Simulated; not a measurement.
Theory: DFT PBE+D3(BJ), scalar-relativistic, plane waves, PAW. Settings: cutoff 420 eV, Γ-centred meshes spaced at most about 0.3 Å⁻¹, and about 0.25 Å⁻¹ or finer for metals (2π included), Gaussian smearing. No spin polarisation.

Each guess is relaxed in cell and atoms at zero pressure, on a coarse mesh first where it starts far from rest and then on a converged one. The steps can't lower the symmetry of the start, but it can rise. Energies are static (0 K, no zero-point motion).

This guess for TiAs isn't its lowest structure:

```cif
data_structure
_symmetry_space_group_name_H-M 'Cmmm'
_symmetry_Int_Tables_number 65
_cell_length_a 4.0515
_cell_length_b 7.5600
_cell_length_c 4.0515
_cell_angle_alpha 90.000
_cell_angle_beta 90.000
_cell_angle_gamma 90.000
_cell_volume 124.09
loop_
_atom_site_label
_atom_site_type_symbol
_atom_site_symmetry_multiplicity
_atom_site_Wyckoff_symbol
_atom_site_fract_x
_atom_site_fract_y
_atom_site_fract_z
_atom_site_occupancy
Ti1 Ti 2 a 0.00000 0.00000 0.00000 1
As1 As 2 c 0.50000 0.00000 0.50000 1
```

Question: What does it relax into?

Answer: Cmmm at 31.0 Å³/atom → Cmmm at 15.7 Å³/atom. Conventional cell: a = 3.654 Å, b = 4.856 Å, c = 3.542 Å. Ti is surrounded by 4 As at 2.54 Å and 4 As at 3.01 Å; As has 4 Ti at 2.54 Å and 4 Ti at 3.01 Å.

```cif
data_structure
_symmetry_space_group_name_H-M 'Cmmm'
_symmetry_Int_Tables_number 65
_cell_length_a 3.6537
_cell_length_b 4.8563
_cell_length_c 3.5422
_cell_angle_alpha 90.000
_cell_angle_beta 90.000
_cell_angle_gamma 90.000
_cell_volume 62.85
loop_
_atom_site_label
_atom_site_type_symbol
_atom_site_symmetry_multiplicity
_atom_site_Wyckoff_symbol
_atom_site_fract_x
_atom_site_fract_y
_atom_site_fract_z
_atom_site_occupancy
Ti1 Ti 2 a 0.00000 0.00000 0.00000 1
As1 As 2 c 0.50000 0.00000 0.50000 1
```

Question: How far does this end lie above the lowest form of TiAs relaxed in the same way, and what is that form?

Answer: It lies 297 meV/atom above the lowest of the 3 forms computed, a structure that the Crystallography Open Database (COD) lists. Space group P6_3/mmc (No. 194), hexagonal, a = 3.591 Å, c = 11.955 Å. Ti has 6 As at 2.50–2.61 Å; As on a site of symmetry -3m has 6 Ti at 2.50 Å; As on a site of symmetry -6m2 is surrounded by 6 Ti at 2.61 Å. That form has 16.7 Å³/atom and no gap on its mesh, nor has the guess's end. Counting As atoms around Ti (those within 1.25 times the shortest such distance or 1.15 times the sum of covalent radii; a plus sign parts nearer from farther groups), the guess's end has Ti 4+4 and the lowest form has Ti 6.

Some structure types and database cells were kept out of the candidates from the start, so a known form may be missing.
